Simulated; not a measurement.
**ZrGeS: enthalpy under pressure, worked through**

Method: DFT PBEsol, scalar-relativistic, plane waves, PAW. (420 eV cutoff, 10×10×6 k-mesh, Gaussian smearing of 0.10 eV, no spin polarisation)

The relaxed crystal:

```
CELL_PARAMETERS angstrom
3.60008 0.00000 0.00000
0.00000 3.60008 0.00000
0.00000 0.00000 7.99582
ATOMIC_POSITIONS crystal
Zr 0.00000 0.50000 0.27654
Zr 0.50000 0.00000 0.72346
Ge 0.00000 0.00000 0.00000
Ge 0.50000 0.50000 0.00000
S 0.00000 0.50000 0.62014
S 0.50000 0.00000 0.37986
```

Cell and atoms were relaxed at each target pressure within the start's symmetry (P4/nmm), at zero temperature; other phases can be more stable under pressure. H = E + PV with P the target; E is the free energy at the smearing used, whose derivative the pressure is, per atom and counted from zero pressure.

```csv
P (GPa),V (Å³/atom),E − E0 (meV),H − H0 (meV)
0,17.272,0.0,0.0
3,16.902,3.4,319.9
8,16.367,21.5,838.8
15,15.742,65.9,1539.7
30,14.716,207.4,2962.9
60,13.331,586.6,5578.9
```

Q: Thermodynamics gives dH/dP = V along a relaxed path. Integrate V over P by the trapezoid rule and compare with the computed enthalpies.

A: With 1 eV/Å³ = 160.22 GPa, each step adds the mean volume times ΔP / 160.22:
| P (GPa) | ∫V dP (meV) | H − H0 (meV) | difference (meV) |
| --- | --- | --- | --- |
| 3 | 319.9 | 319.9 | 0.1 |
| 8 | 839.1 | 838.8 | 0.3 |
| 15 | 1540.5 | 1539.7 | 0.8 |
| 30 | 2966.3 | 2962.9 | 3.4 |
| 60 | 5592.1 | 5578.9 | 13.2 |

V(P) curves upward, so the trapezoid rule runs high; integrating a smooth curve through the same points (P as a polynomial of degree 4 in ln V) puts that excess at about 13.1 meV at 60 GPa, against the 13.2 meV found.

Q: At 60 GPa, how much of the enthalpy change is stored energy and how much is the PV term?

A: E rises by 587 meV/atom and PV is 60 × 13.331 / 160.22 = 4992 meV/atom, so PV makes 89 % of ΔH. So between rival structures at high pressure a small difference in volume can outweigh the difference in energy: 1 % of this volume is worth 49.9 meV/atom at this pressure.

Q: What bulk modulus do the lowest pressures give?

A: From the pressures that the runs reached, -3.00 GPa (17.694 Å³) and 3.00 GPa (16.902 Å³), B = −ΔP/Δln V = 6.00 / 0.0458 = 131 GPa, a mean over that range.

Time and hardware: 7 of the runs behind this (inputs of 6 atoms) took 74 s to 2.4 min of wall time each (median 2 min), on 1 to 2 threads of Arm Neoverse V2 or Intel Xeon Platinum 8259CL (Skylake/Cascade Lake). For example: PBEsol cell relaxation, 74 s on 2 threads. Launch command of the longest: `dft run input.yaml --threads 1 --pin off --max-ram 2560MiB --backend cpu --events-out ev --progress --plain --runs-dir out`. The hosts were shared with other jobs. The program was a development build.
